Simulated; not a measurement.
# RbGaH₄, one structure, two calculations

Cell: a computed structure from the Materials Project (it need not be an observed phase).

```cif
data_RbGaH4
_symmetry_space_group_name_H-M 'Pnma'
_symmetry_Int_Tables_number 62
_cell_length_a 9.7179
_cell_length_b 5.9214
_cell_length_c 7.8123
_cell_angle_alpha 90.000
_cell_angle_beta 90.000
_cell_angle_gamma 90.000
loop_
_atom_site_label
_atom_site_type_symbol
_atom_site_symmetry_multiplicity
_atom_site_Wyckoff_symbol
_atom_site_fract_x
_atom_site_fract_y
_atom_site_fract_z
Rb Rb 4 c 0.6825 0.2500 0.3375
Ga Ga 4 c 0.0621 0.2500 0.6931
H9 H 4 c 0.9115 0.2500 0.6141
H13 H 4 c 0.1796 0.2500 0.5506
H17 H 8 d 0.9182 0.9687 0.1875
```

One atom of each set is listed.

First run. Level of theory: DFT, PBE, plane waves and PAW, scalar-relativistic, 420 eV cutoff, Γ-centred 3×5×4 k-points, Fermi–Dirac smearing 0.02 eV.

| site | V_zz (10²¹ V/m²) | η |
| --- | --- | --- |
| Rb | -0.68 | 0.31 |
| Ga | -1.99 | 0.50 |
| H9 | 1.04 | 0.00 |
| H13 | 0.99 | 0.00 |
| H17 | 0.92 | 0.01 |

Second run. The same atoms and settings, except that the functional is r2SCAN and the cutoff is 500 eV.

Q: What does the second run give?

A: 

```tsv
site	V_zz	η	change of V_zz
Rb	-0.79	0.35	-0.11
Ga	-1.98	0.49	+0.01
H9	1.03	0.00	-0.01
H13	0.98	0.00	-0.01
H17	0.91	0.01	-0.01
```

The largest change of V_zz is on Rb, from -0.68 to -0.79. In per cent, |V_zz| changes by +17 on Rb, -1 on Ga, -2 to -1 on H (all sites that start above 0.5).

Without spin–orbit coupling (the program notes it for Rb) the gradients can shift by some per cent, and by up to a factor of two, as the program warns.

Time and hardware: of two timed runs behind this (inputs of 24 atoms), the shorter took 30 s of wall time and the longer 55 s, on one thread of Intel Xeon 6975P-C (Granite Rapids). Launch command: `dft run input.yaml --threads 1 --pin off --max-ram 2560MiB --backend cpu --events-out ev --progress --plain --runs-dir out`. The hosts were shared with other jobs. The program was a development build.
